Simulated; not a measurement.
# Be2Co: convergence with smearing width

The system is Be2Co.

```
CELL_PARAMETERS angstrom
0.00000 1.91949 5.33254
1.33849 0.00000 5.33254
1.33849 1.91949 0.00000
ATOMIC_POSITIONS crystal
Co 0.99429 0.00615 0.00843
Be 0.65118 0.68469 0.33961
Be 0.34592 0.31887 0.66739
```

The cell comes from a database or a generator and needn't be the stable form of this composition.

The cell isn't the ideal one: atoms moved at random, drawn with an rms of 0.05 Å.

| Quantity | Value |
| --- | --- |
| Program | unnamed code |
| Task | convergence study |
| Functional | PBE |
| Potentials or basis | JTH PAW |
| Cutoff | 1320 eV (not typed: the program's choice for these potentials) |
| k mesh | 9 × 9 × 9 |
| Occupations | gaussian, width 0.3 eV |
| Spin | collinear spin, ferromagnetic start |
| Starting moments | [2.0, 0.0, 0.0] μB |

These are the settings of the first run; the series varies smearing width, with any setting tied to it.

Hardware: 2 threads of Arm Neoverse V1, on a shared host.

The values tried are 0.3 eV, 0.2 eV, 0.15 eV, 0.1 eV, 0.05 eV, 0.025 eV, 0.01 eV, 0.005 eV, loosest first. From which on does the absolute moment stay within 0.02 μB of the tightest run that finished?

From 0.05 eV on.

| smearing width | energy less the tightest run, at zero smearing (meV/atom) | pressure (GPa) | largest force (eV/Å) | absolute moment (μB) | SCF cycles | CPU time (s) | peak memory (GiB) |
| --- | --- | --- | --- | --- | --- | --- | --- |
| 0.3 eV | -0.51 | -1.22 | 0.392 | 1.18 | 12 | 240 | 1.9 |
| 0.2 eV | 0.26 | -1.20 | 0.384 | 1.22 | 12 | 250 | 1.9 |
| 0.15 eV | 0.35 | -1.08 | 0.374 | 1.27 | 12 | 250 | 1.9 |
| 0.1 eV | 0.20 | -0.89 | 0.362 | 1.32 | 13 | 260 | 1.9 |
| 0.05 eV | 0.04 | -0.82 | 0.354 | 1.34 | 12 | 260 | 1.9 |
| 0.025 eV | 0.01 | -0.79 | 0.350 | 1.35 | 13 | 270 | 1.9 |
| 0.01 eV | 0.00 | -0.76 | 0.346 | 1.36 | 12 | 260 | 1.9 |
| 0.005 eV | 0.00 | -0.76 | 0.346 | 1.36 | 13 | 280 | 1.9 |

Against the tightest run, the energy stays within 1 meV/atom from 0.3 eV on; the pressure stays within 0.1 GPa from 0.05 eV on; the largest force stays within 0.005 eV/Å from 0.025 eV on. Narrower smearing needs a denser k mesh, so at a fixed mesh the narrowest width isn't the most accurate. The tightest run that finished is the yardstick and may itself not be fully converged.
